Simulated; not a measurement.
ZnO with Na replacing Zn, one structure, two calculations

Cell: a supercell of ZnO (wurtzite type, P6_3mc) built from an entry of the Crystallography Open Database (COD), with the ions relaxed around the defect (PBE).

```
Na Zn O
1.0
     6.49862    0.00000    0.00000
    -4.87396    8.44195    0.00000
     0.00000    0.00000   10.41142
Na Zn O
1 23 24
Cartesian
  -0.0107 1.9150 2.6329
  -0.0023 1.8728 7.7656
  -1.6177 4.6789 2.5947
  -1.6359 4.6908 7.8069
  -3.2398 7.5402 2.5893
  -3.2466 7.4961 7.8049
  3.2502 1.8393 2.5733
  3.2520 1.8808 7.8035
  1.6262 4.7055 2.5887
  1.6392 4.6962 7.8070
  -0.0170 7.4976 2.5730
  -0.0025 7.4871 7.8064
  1.6243 0.9414 -0.0038
  1.6271 0.9383 5.2103
  0.0012 3.7543 -0.0155
  0.0052 3.7577 5.2219
  -1.6286 6.5658 0.0205
  -1.6257 6.5610 5.1855
  4.8723 0.9339 -0.0007
  4.8727 0.9279 5.2050
  3.2518 3.7462 0.0177
  3.2491 3.7383 5.1768
  1.6273 6.5653 0.0162
  1.6261 6.5712 5.1838
  1.7138 0.8836 1.9156
  1.6404 0.9249 7.2089
  0.0091 3.9376 1.9035
  0.0032 3.7769 7.2192
  -1.6498 6.5444 1.9882
  -1.6269 6.5593 7.1692
  4.7739 0.8545 1.9186
  4.8585 0.9165 7.2058
  3.2484 3.7454 1.9976
  3.2493 3.7515 7.1622
  1.6409 6.5889 1.9899
  1.6271 6.5665 7.1688
  -0.0012 1.8796 4.8078
  -0.0041 1.8784 9.7575
  -1.6232 4.6842 4.5895
  -1.6418 4.6963 9.7739
  -3.2455 7.5035 4.5879
  -3.2504 7.4909 9.7722
  3.2513 1.8656 4.5804
  3.2510 1.8928 9.7649
  1.6281 4.6932 4.5851
  1.6453 4.6973 9.7757
  -0.0034 7.4936 4.5765
  -0.0002 7.4797 9.7756
```

Sites (sets of like atoms) are named by element and the number of their first atom in this list.

First run. Computed with an electronic-structure code: DFT, PBE, plane waves and PAW, scalar-relativistic, 420 eV cutoff, Γ-centred 3×2×2 k-points, Fermi–Dirac smearing 0.01 eV, cell charge -1.

```tsv
site	atom	V_zz (10²¹ V/m²)	η
Na	1	-0.19	0.99
Zn7	7	3.64	0.08
Zn14	14	-2.72	0.48
Zn16	16	-2.61	0.40
Zn21	21	-0.40	0.56
Zn22	22	1.08	0.47
Zn23	23	0.30	0.49
O25	25	-6.85	0.11
O27	27	-7.03	0.01
O29	29	-0.84	0.73
O31	31	-6.91	0.06
O37	37	-6.94	0.03
O44	44	0.56	1.00
O47	47	-0.59	0.35
```

Second run. The same atoms and settings, except that the functional is r2SCAN and the cutoff is 500 eV.

Question: Given the first result, estimate the second.

Answer: 

```json
{"site": "Na", "atom": "1", "V_zz": "-0.20", "η": "0.95", "change of V_zz": "-0.01"}
{"site": "Zn7", "atom": "7", "V_zz": "3.66", "η": "0.10", "change of V_zz": "+0.02"}
{"site": "Zn14", "atom": "14", "V_zz": "-2.78", "η": "0.50", "change of V_zz": "-0.06"}
{"site": "Zn16", "atom": "16", "V_zz": "-2.67", "η": "0.42", "change of V_zz": "-0.06"}
{"site": "Zn21", "atom": "21", "V_zz": "-0.41", "η": "0.61", "change of V_zz": "-0.01"}
{"site": "Zn22", "atom": "22", "V_zz": "1.12", "η": "0.47", "change of V_zz": "+0.04"}
{"site": "Zn23", "atom": "23", "V_zz": "0.31", "η": "0.55", "change of V_zz": "+0.01"}
{"site": "O25", "atom": "25", "V_zz": "-6.72", "η": "0.11", "change of V_zz": "+0.13"}
{"site": "O27", "atom": "27", "V_zz": "-6.86", "η": "0.01", "change of V_zz": "+0.17"}
{"site": "O29", "atom": "29", "V_zz": "-0.89", "η": "0.68", "change of V_zz": "-0.05"}
{"site": "O31", "atom": "31", "V_zz": "-6.78", "η": "0.06", "change of V_zz": "+0.13"}
{"site": "O37", "atom": "37", "V_zz": "-6.80", "η": "0.03", "change of V_zz": "+0.14"}
{"site": "O44", "atom": "44", "V_zz": "-0.57", "η": "0.96", "change of V_zz": "–"}
{"site": "O47", "atom": "47", "V_zz": "-0.57", "η": "0.36", "change of V_zz": "+0.02"}
```

The largest change of V_zz along a kept axis is on O27, from -7.03 to -6.86. In per cent, |V_zz| changes by 0 to +3 on Zn, -3 to +6 on O (all sites that start above 0.5, bar those whose gradient vanishes or changes sign or whose main axis turns by over 40°). On O44 the largest principal value lies along another axis in the second run, so the two V_zz can't be compared directly. The table leaves out 34 of the 48 sites, with |V_zz| up to 3.20; their tensors move by 0.08 at most along any direction. The statements above cover all sites.

The defect repeats with the cell of 48 atoms, so it feels its images: sites between two images don't show the values beside a lone defect, and zeros or small values of η there can come from the images' arrangement. O and Zn carry a gradient in the pure host already, so the values there aren't the defect's effect alone. A uniform background compensates the cell's charge.
For the first run: With a gap of 0.8 eV on this mesh, small gradients can still move by 0.1 × 10²¹ V/m² or more as the k-mesh gets denser. The cell keeps the host's lattice, where the PBE pressure is 6 GPa (in a charged cell this depends on the convention for the mean potential).
For the second run: With these PAW files V_zz is typically within 2 to 3 % of all-electron values, but misses above 10 % occur on Zn.

Timing: of two timed runs behind this (inputs of 48 atoms), the shorter needed 88 s of wall time and the longer 3 min, on 4 threads of Intel Xeon 6975P-C (Granite Rapids). Launch command: `dft run input.yaml --threads 4 --pin off --max-ram 8192MiB --backend cpu --events-out ev --progress --plain --runs-dir out`. The machines were shared with other jobs. The program was a development build.
